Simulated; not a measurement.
Runs of the program on Al2O3. Symmetry: R-3, No. 148, trigonal system. The conventional cell has a = 4.798 Å, b = 4.798 Å, c = 13.388 Å, α = 90.00°, β = 90.00°, γ = 120.00°. Al (site symmetry 3) is surrounded by 6 O at 1.83 to 2.00 Å. Around Al (site symmetry -3) lie 6 O at 1.92 Å. Around Al (site symmetry -3) lie 6 O at 1.91 Å. Around O (site symmetry 1) lie 4 Al at 1.83 to 2.00 Å. Measurements of this composition are mostly on another form, of space group No. 167.

```tsv
task	level	cell	k mesh	cutoff (eV)	gap on the mesh (eV)	pressure (GPa)	relaxed volume (Å³/atom)	largest force (eV/Å)
relaxation of cell and atoms	r2SCAN	relaxed	7 × 7 × 7	500	6.90	0.0	8.92	-
single point	PBE	as given	4 × 4 × 4	420	6.08	8.0	-	0.25
relaxation of cell and atoms	LDA	relaxed	7 × 7 × 7	420	(c)	0.0	8.74	-
single point	PBE	as given	7 × 7 × 7	300	6.02	6.8	-	(b)
relaxation of cell and atoms	PBEsol+D4	relaxed	7 × 7 × 7	420	5.96	0.0	(a)	-
```

Alike in all rows: potentials or basis built-in PAW; no spin polarisation; smearing fermi-dirac 0.05 eV.

Question: Estimate the missing entries.

Answer: (a) 8.88; (b) 0.18; (c) 6.18.

Caveats: odd divisions of the mesh miss points on the zone boundary, where band edges often lie, so the gap on the mesh can be too wide (some runs); the plane-wave basis is chosen anew once the cell has moved, so the energies of steps on either side of that aren't comparable (some runs); the PAW data sets come from PBE, with cores solved anew for the run's functional, which leaves a small shift of forces and pressure (some runs); the pressure holds a Pulay correction of +27.7 GPa for the finite cutoff (some runs); the cutoff lies under the one recommended for these potentials (some runs).

A k mesh can miss the band edges.

Wall time of the runs with 10 atoms in the input: PBE single point (2 runs), 0.85 to 2.3 s each; LDA cell relaxation, 20 s; PBEsol+D4 cell relaxation, 20 s; r2SCAN cell relaxation, 35 s. They ran on 4 threads of Arm Neoverse V1. Launch command: `dft run input.yaml --threads 4 --pin off --max-ram 11264MiB --backend cpu --events-out ev --progress --plain --runs-dir out`. The times give a sense of scale, and aren't a controlled comparison. The hosts were shared with other jobs. The program was a development build.
